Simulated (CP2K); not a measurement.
NbRu under changes of volume

One of the cells (16.139 Å³/atom); the others are scaled copies at fixed shape and fractional positions:

```
CELL_PARAMETERS angstrom
3.18400 0.00000 0.00000
0.00000 3.18400 0.00000
0.00000 0.00000 3.18400
ATOMIC_POSITIONS crystal
Ru 0.50000 0.50000 0.50000
Nb 0.00000 0.00000 0.00000
```

| Property | Result |
| --- | --- |
| Program | CP2K 2026.2 |
| Functional | r2SCAN |
| Potentials or basis | POTENTIAL_UZH Ru GTH-SCAN-q16, Nb GTH-SCAN-q13; TZVP-MOLOPT-SCAN-GTH basis |
| Density cutoff | 9184 eV |
| k mesh | 8 × 8 × 8 |
| Occupations | fermi-dirac, width 0.05 eV |
| Spin | no spin polarisation |

```csv
volume (Å³/atom),energy over the lowest point (meV/atom),pressure (GPa)
15.171,53.34,18.1
15.494,23.60,11.6
15.817,6.22,5.8
16.139,0.00,0.6
16.462,?,?
16.785,16.66,-8.4
17.108,37.65,-12.2
```

Question: What does the run at 16.462 Å³/atom give?

Answer: Energy over the lowest point 3.81 meV/atom; pressure -4.1 GPa.

Worked out: A Birch-Murnaghan fit of order 3 (a polynomial in V^(-2/3)) to the other rows has its minimum at 16.17 Å³/atom with B0 = V·E''(V) = 247 GPa and B' = 4.2. It gives 3.80 meV/atom at 16.462 Å³/atom, against the run's 3.81, and -dE/dV = -4.2 GPa, against -4.1.

Energies are extrapolated to zero smearing.

Caveats: the basis of atomic orbitals isn't converged, which shifts pressures, moduli and gaps.

Run times: 7 timed runs behind this (r2SCAN single point; inputs of 2 atoms) needed 3.2 to 4.8 min of wall time each (median 3.9 min), on one thread of AMD EPYC 7R32 (Zen 2). Launch command: `OMP_NUM_THREADS=1 cp2k.psmp -i nbru_eos.inp -o nbru_eos.out`. The hosts were shared with other jobs.
